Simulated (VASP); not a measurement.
Write the native input for VASP 6.6.1 that does the following.

* Task: single point
* Functional: PBEsol
* Potentials or basis: VASP PAW PBE potentials, release 64 (W_sv, O)
* Cutoff: 900 eV
* k mesh: 7 × 7 × 10
* Occupations: gaussian, width 0.05 eV
* Spin: no spin polarisation
* Further INCAR settings: ADDGRID = False; ALGO = Normal; EDIFF = 1e-08

The structure of WO3 lies in POSCAR:

```
WO3
1.0
    5.3031000000      0.0000000000      0.0000000000
    0.0000000000      5.3031000000      0.0000000000
    0.0000000000      0.0000000000      3.9348000000
W O
2 6
Direct
   -0.0056270000      0.4998390000      0.0589360000
    0.5023830000      0.0044010000      0.9294490000
    0.0071720000      0.4812420000      0.4895320000
    0.5111780000     -0.0204060000      0.4970820000
    0.2465630000      0.2514040000      0.0091380000
    0.7405910000      0.2343020000     -0.0075270000
    0.7450400000      0.7514430000     -0.0098000000
    0.2458510000      0.7552300000      0.0020060000
```

The cell isn't the ideal one: grid = ENCUT=900 k=7x7x10 ISMEAR=0 SIGMA=0.05 PREC=Accurate EDIFF=1e-08 LREAL=False ADDGRID=False LASPH=True; atoms moved at random, drawn with an rms of 0.1 Å.

One way to write it, as run:

INCAR

```
  ADDGRID = F
  ALGO = Normal
  EDIFF = 1E-8
  ENCUT = 900
  GGA = PS
  ISIF = 2
  ISMEAR = 0
  LASPH = T
  LCHARG = F
  LREAL = F
  LWAVE = F
  NELM = 100
  PREC = Accurate
  SIGMA = 0.05
```

KPOINTS

```
k-points
0
Gamma
  7 7 10
```

Potentials or basis: VASP PAW PBE potentials, release 64 (W_sv, O).

Run with:

```console
$ cat potpaw_PBE.64/W_sv/POTCAR potpaw_PBE.64/O/POTCAR > POTCAR
$ mpirun -np 1 vasp_std > vasp.out
```

It gave:

```
Pressure               : 8.5 GPa
Largest force          : 3.471 eV/Å
Band gap on the k mesh : 0.76 eV, indirect (least direct gap 0.77 eV)
```

Caveat: the PAW data sets were made with another functional, which shifts forces and pressure a little; spin-orbit coupling is left out, which moves the levels of the heavy elements; an odd mesh through Γ misses points on the zone boundary, where band edges often lie; the cell was measured hot, at 1200 K.

Run time: 35 min on 1 thread of Intel(R) Xeon(R) Platinum 8488C (Sapphire Rapids), with other jobs on the host, peak memory 1.6 GiB.
